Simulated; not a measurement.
# SnAs: the relaxed cell by functional

The starting cell is an entry of the Crystallography Open Database (1963):

```xyz
2
Lattice="0.0000 2.8405 2.8405 2.8405 0.0000 2.8405 2.8405 2.8405 0.0000" Properties=species:S:1:pos:R:3 pbc="T T T"
Sn    0.0000    0.0000    0.0000
As    2.8405    2.8405    2.8405
```

Atoms and cell were relaxed at zero pressure with plane-wave PAW DFT (one set of PAW datasets, made under PBE, for all functionals; 420 eV, r2SCAN 500 eV; 10×10×10 Γ-centred mesh, fermi-dirac occupations of width 0.100 eV; no spin polarisation, no spin-orbit coupling, no dispersion correction), keeping the symmetry (Fm-3m, No. 225).

Question: What cells and energies do LDA, PBEsol, PBE, r2SCAN give?

Answer: The relaxed conventional cells:

```json
{"functional": "LDA", "a (Å)": "5.671", "volume (Å³/atom)": "22.80", "formation energy (eV/atom)": "-0.086"}
{"functional": "PBEsol", "a (Å)": "5.716", "volume (Å³/atom)": "23.34", "formation energy (eV/atom)": "-0.084"}
{"functional": "PBE", "a (Å)": "5.806", "volume (Å³/atom)": "24.47", "formation energy (eV/atom)": "-0.057"}
{"functional": "r2SCAN", "a (Å)": "5.751", "volume (Å³/atom)": "23.78", "formation energy (eV/atom)": "-0.044"}
{"functional": "the entry", "a (Å)": "5.681", "volume (Å³/atom)": "22.92", "formation energy (eV/atom)": "–"}
```

LDA gives the smallest volume and PBE the largest, 7.3 % more, the usual order, since LDA overbinds and PBE's gradient terms loosen the lattice. Against the entry's volume: LDA -0.5 %, PBEsol +1.8 %, PBE +6.8 %, r2SCAN +3.8 %. No verdict is drawn from this: the entry is old or was flagged in a check, so the entry may be off as well as the functionals. The formation energies span 0.04 eV an atom.

Caveats: each relaxation keeps the start's symmetry, so a distorted cell may lie lower; computed cells are at 0 K with fixed nuclei, while the entry holds thermal expansion, often some tenths of a per cent in volume and more in soft crystals; formation energies are at zero smearing against the elements' usual phases under the same functional, gases as free molecules, uncorrected.

Run times: 5 timed runs behind this (inputs of 2 atoms) needed 4.8 to 13 s of wall time each (median 7.6 s), on 2 threads of Arm Neoverse V2. Launch command: `dft run input.yaml --threads 2 --pin off --max-ram 5632MiB --backend cpu --events-out ev --progress --plain --runs-dir out`. The hosts were shared, and the program was a development build.
